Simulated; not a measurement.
Random displacements in BP

These are results of an electronic-structure code, DFT PBE, scalar-relativistic, plane waves, PAW, not measurements. The runs took a 420 eV cutoff, a Γ-centred 6×6×6 mesh and Gaussian smearing (0.05 eV). No spin polarisation. Energies are free energies at this smearing, counted from the undisturbed cell; pressure is positive in compression.

The starting cell (as given, not relaxed at this level):

```yaml
crystal:
  lattice:
    - [4.53800, 0.00000, 0.00000]
    - [0.00000, -4.53800, 0.00000]
    - [0.00000, 0.00000, -4.53800]
  atoms:
    - { symbol: B, position: [0.00000, 0.50000, 0.50000] }
    - { symbol: B, position: [0.50000, 0.00000, 0.50000] }
    - { symbol: B, position: [0.50000, 0.50000, 0.00000] }
    - { symbol: B, position: [0.00000, 0.00000, 0.00000] }
    - { symbol: P, position: [0.75000, 0.75000, 0.75000] }
    - { symbol: P, position: [0.25000, 0.25000, 0.75000] }
    - { symbol: P, position: [0.25000, 0.75000, 0.25000] }
    - { symbol: P, position: [0.75000, 0.25000, 0.25000] }
```

The atoms are displaced (Å, in the unstrained cell):

```csv
atom,ux,uy,uz
B1,-0.059,-0.201,-0.117
B2,0.014,-0.100,-0.111
B3,-0.225,0.012,0.028
B4,0.099,-0.098,0.031
P5,-0.001,0.229,-0.076
P6,0.167,0.012,0.055
P7,-0.001,0.112,0.213
P8,0.006,0.033,-0.022
```

The cell is not strained.

Question: What are the energy change, the stress and the forces?

Answer: ΔE = 541.6 meV/atom; stress (xx, yy, zz, yz, xz, xy; compression positive) (11.04, 10.96, 13.60, 13.87, 11.85, 8.23) GPa.
| atom | Fx (eV/Å) | Fy | Fz |
| --- | --- | --- | --- |
| B1 | 3.90 | 4.91 | 5.35 |
| B2 | 3.21 | 4.69 | 3.70 |
| B3 | 6.43 | 3.08 | 0.88 |
| B4 | -1.14 | 1.73 | 0.08 |
| P5 | -2.77 | -6.44 | -2.30 |
| P6 | -6.07 | -1.23 | -0.65 |
| P7 | -3.67 | -5.74 | -6.48 |
| P8 | 0.13 | -1.01 | -0.56 |

Cost: 1 run of about 0.36 core-minutes, on Arm Neoverse V2 (shared hosts).